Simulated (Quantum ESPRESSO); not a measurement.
# SiTe2 (P-3m1) in Quantum ESPRESSO: a series of runs, part 2 of 2

Quantum ESPRESSO 7.5. The steps go on from the part before.

### Step 3. Phonons, PBE

File pw.in:

```
&CONTROL
  calculation = 'scf'
  prefix = 'pwscf'
  outdir = './tmp'
  pseudo_dir = './pseudo'
  tprnfor = .true.
  tstress = .true.
  disk_io = 'low'
/
&SYSTEM
  ibrav = 0
  celldm(1) = 8
  nat = 3
  ntyp = 2
  ecutwfc = 55
  ecutrho = 440
  nbnd = 14
  occupations = 'smearing'
  smearing = 'mv'
  degauss = 0.00999582
/
&ELECTRONS
  conv_thr = 6d-10
  electron_maxstep = 120
  mixing_beta = 0.5
/
ATOMIC_SPECIES
Te   127.6000 Te_pbe_v1.uspp.F.UPF
Si    28.0850 Si.pbe-n-rrkjus_psl.1.0.0.UPF
CELL_PARAMETERS alat
  0.8977310185502   0.0000000000000   0.0000000000000
 -0.4488655092633   0.7774578678198   0.0000000000000
  0.0000000000000   0.0000000000000   1.6721918135704
ATOMIC_POSITIONS crystal
Te     0.6666666667    0.3333333333    0.2265916000
Te     0.3333333333    0.6666666667    0.7734084000
Si     0.0000000000    0.0000000000    0.0000000000
K_POINTS automatic
8 8 4 0 0 0
```

File relax.in:

```
&CONTROL
  calculation = 'vc-relax'
  prefix = 'pwscf'
  outdir = './tmp'
  pseudo_dir = './pseudo'
  tprnfor = .true.
  tstress = .true.
  disk_io = 'low'
  nstep = 40
  forc_conv_thr = 0.0001
  etot_conv_thr = 1d-06
/
&SYSTEM
  ibrav = 0
  celldm(1) = 8
  nat = 3
  ntyp = 2
  ecutwfc = 55
  ecutrho = 440
  nbnd = 14
  occupations = 'smearing'
  smearing = 'mv'
  degauss = 0.00999582
/
&ELECTRONS
  conv_thr = 6d-10
  electron_maxstep = 120
  mixing_beta = 0.5
/
&IONS
  ion_dynamics = 'bfgs'
/
&CELL
  cell_dynamics = 'bfgs'
  press = 0
  press_conv_thr = 0.2
/
ATOMIC_SPECIES
Te   127.6000 Te_pbe_v1.uspp.F.UPF
Si    28.0850 Si.pbe-n-rrkjus_psl.1.0.0.UPF
CELL_PARAMETERS alat
  0.8977310185502   0.0000000000000   0.0000000000000
 -0.4488655092633   0.7774578678198   0.0000000000000
  0.0000000000000   0.0000000000000   1.6721918135704
ATOMIC_POSITIONS crystal
Te     0.6666666667    0.3333333333    0.2265916000
Te     0.3333333333    0.6666666667    0.7734084000
Si     0.0000000000    0.0000000000    0.0000000000
K_POINTS automatic
8 8 4 0 0 0
```

File scf2.in:

```
&CONTROL
  calculation = 'scf'
  prefix = 'pwscf'
  outdir = './tmp'
  pseudo_dir = './pseudo'
  tprnfor = .true.
  tstress = .true.
  disk_io = 'low'
/
&SYSTEM
  ibrav = 0
  celldm(1) = 8
  nat = 3
  ntyp = 2
  ecutwfc = 55
  ecutrho = 440
  nbnd = 14
  occupations = 'smearing'
  smearing = 'mv'
  degauss = 0.00999582
/
&ELECTRONS
  conv_thr = 1d-13
  electron_maxstep = 120
  mixing_beta = 0.5
  startingpot = 'file'
  startingwfc = 'file'
/
ATOMIC_SPECIES
Te   127.6000 Te_pbe_v1.uspp.F.UPF
Si    28.0850 Si.pbe-n-rrkjus_psl.1.0.0.UPF
CELL_PARAMETERS alat
  0.8948606500863  -0.0000000000068   0.0000000000000
 -0.4474303250373   0.7749720558252   0.0000000000000
  0.0000000000000   0.0000000000000   1.7718827086771
ATOMIC_POSITIONS crystal
Te     0.6666666667    0.3333333333    0.2180804277
Te     0.3333333333    0.6666666667    0.7819195723
Si     0.0000000000    0.0000000000    0.0000000000
K_POINTS automatic
8 8 4 0 0 0
```

File ph.in:

```
phonons of SiTe2
&INPUTPH
  prefix = 'pwscf'
  outdir = './tmp'
  tr2_ph = 1d-18
  fildyn = 'dyn'
  niter_ph = 90
  alpha_mix(1) = 0.4
/
0.0000000000 0.0000000000 0.0000000000
```

File dynmat.in:

```
&INPUT
  fildyn = 'dyn'
  asr = 'crystal'
  filout = 'dynmat.disp'
  fileig = 'dynmat.eig'
/
```

Potentials or basis: SSSP 1.3 efficiency PBE.

Run with:

```console
OMP_NUM_THREADS=1 pw.x -in pw.in > pw.out
OMP_NUM_THREADS=1 pw.x -in relax.in > relax.out
OMP_NUM_THREADS=1 pw.x -in scf2.in > scf2.out
OMP_NUM_THREADS=1 ph.x -in ph.in > ph.out
OMP_NUM_THREADS=1 dynmat.x -in dynmat.in > dynmat.out
```

pw.out:

```text
This program is part of the open-source Quantum ESPRESSO suite
     for quantum simulation of materials; please cite
[... 9 lines left out ...]
     --------------------
     sticks:   dense  smooth     PW     G-vecs:    dense   smooth      PW
     Sum        1555     769    223                93251    32883    5177

     Using Slab Decomposition

     bravais-lattice index     =            0
     lattice parameter (alat)  =       8.0000  a.u.
     unit-cell volume          =     597.5567 (a.u.)^3
     number of atoms/cell      =            3
     number of atomic types    =            2
     number of electrons       =        16.00
     number of Kohn-Sham states=           14
     kinetic-energy cutoff     =      55.0000  Ry
     charge density cutoff     =     440.0000  Ry
     scf convergence threshold =      6.0E-10
     mixing beta               =       0.5000
     number of iterations used =            8  plain     mixing
     Exchange-correlation= PBE
[... 336 lines left out ...]
          k =-0.1392 0.4020-0.1495 (  4125 PWs)   bands (ev):

    -6.4672  -5.0898  -1.1139   1.3166   2.0615   3.2819   3.9552   5.0950
     6.6238   9.1679   9.9720  10.5017  11.2104  11.9850

          k =-0.1392 0.5627-0.1495 (  4110 PWs)   bands (ev):

    -5.6069  -4.9470  -2.0343   0.5874   2.0397   2.7264   3.9964   4.7763
     6.0857   9.1339   9.5322  10.2802  10.6989  12.8752

     the Fermi energy is     5.6881 ev

!    total energy              =     -64.40795636 Ry
     estimated scf accuracy    <          3.7E-10 Ry
     smearing contrib. (-TS)   =      -0.00016240 Ry
     internal energy E=F+TS    =     -64.40779396 Ry

     The total energy is F=E-TS. E is the sum of the following terms:
     one-electron contribution =       3.33204403 Ry
     hartree contribution      =       5.62493521 Ry
     xc contribution           =     -35.01165632 Ry
     ewald contribution        =     -38.35311687 Ry

     convergence has been achieved in   9 iterations

     Forces acting on atoms (cartesian axes, Ry/au):

     atom    1 type  1   force =     0.00000000    0.00000000    0.01029033
     atom    2 type  1   force =     0.00000000    0.00000000   -0.01029033
     atom    3 type  2   force =     0.00000000    0.00000000    0.00000000

     Total force =     0.014553     Total SCF correction =     0.000036

     Computing stress (Cartesian axis) and pressure

          total   stress  (Ry/bohr**3)                   (kbar)     P=        7.42
   0.00001378  -0.00000000   0.00000000            2.03       -0.00        0.00
  -0.00000000   0.00001378   0.00000000           -0.00        2.03        0.00
   0.00000000   0.00000000   0.00012377            0.00        0.00       18.21

=------------------------------------------------------------------------------=
   JOB DONE.
=------------------------------------------------------------------------------=
```

What came out:

```
Free energy                            : -876.3270 eV
Relaxed volume                         : 31.08 Å³/atom
Relaxed cell                           : a = 3.788 Å, b = 3.788 Å, c = 7.501 Å, α = 90.00°, β = 90.00°, γ = 120.00°
Space group after relaxing (to 0.05 Å) : P-3m1 (No. 164)
Pressure after relaxing                : 0.0 GPa
Band gap on the k mesh                 : none (metal or under the smearing width)
Highest phonon frequency at Γ          : 280 cm⁻¹
```

Step by step:
| step | energy change (eV) | largest force (eV/Å) | pressure (GPa) | volume (Å³) |
| --- | --- | --- | --- | --- |
| 1 | 0.0000 | 0.2646 | 0.74 | 88.55 |
| 2 | -0.0049 | 0.1573 | 0.39 | 88.88 |
| 3 | -0.0081 | 0.0114 | -0.05 | 89.29 |
| 4 | -0.0085 | 0.0237 | -0.11 | 89.33 |
| 5 | -0.0087 | 0.0396 | -0.09 | 89.29 |
| 6 | -0.0089 | 0.0415 | 0.01 | 89.18 |
| 7 | -0.0090 | 0.0308 | 0.09 | 89.12 |
| 8 | -0.0092 | 0.0158 | 0.17 | 89.13 |
| 9 | -0.0093 | 0.0056 | 0.21 | 89.20 |
| 10 | -0.0095 | 0.0040 | 0.24 | 89.32 |
| 11 | -0.0098 | 0.0128 | 0.26 | 89.54 |
| 12 | -0.0102 | 0.0205 | 0.26 | 89.87 |
| 13 | -0.0108 | 0.0274 | 0.25 | 90.40 |
| 14 | -0.0114 | 0.0308 | 0.21 | 91.21 |
| 15 | -0.0119 | 0.0246 | 0.12 | 92.45 |
| 16 | -0.0120 | 0.0133 | 0.05 | 93.03 |
| 17 | -0.0120 | 0.0039 | 0.02 | 93.21 |
| 18 | -0.0120 | 0.0004 | 0.00 | 93.23 |

Final structure:
```
CELL_PARAMETERS angstrom
3.78832 0.00000 0.00000
-1.89416 3.28078 0.00000
0.00000 0.00000 7.50112
ATOMIC_POSITIONS crystal
Te 0.66667 0.33333 0.21808
Te 0.33333 0.66667 0.78192
Si 0.00000 0.00000 0.00000
```

Phonon frequencies in cm⁻¹ (negative: imaginary):
| q point | frequencies |
| --- | --- |
| (0.000, 0.000, 0.000) | 1 3 3 90 90 145 190 190 280 |

Optical modes at Γ, degenerate ones joined:
```csv
cm⁻¹,components,symmetry,active in
90,2,Eg,Raman
145,1,A1g,Raman
190,2,Eu,IR
280,1,A2u,IR
```

Caveat: the layers were relaxed without a dispersion term, so their spacing and the soft interlayer modes are unreliable; this functional lacks dispersion, which binds the layers, so the pressure and a relaxed spacing across them are unreliable.
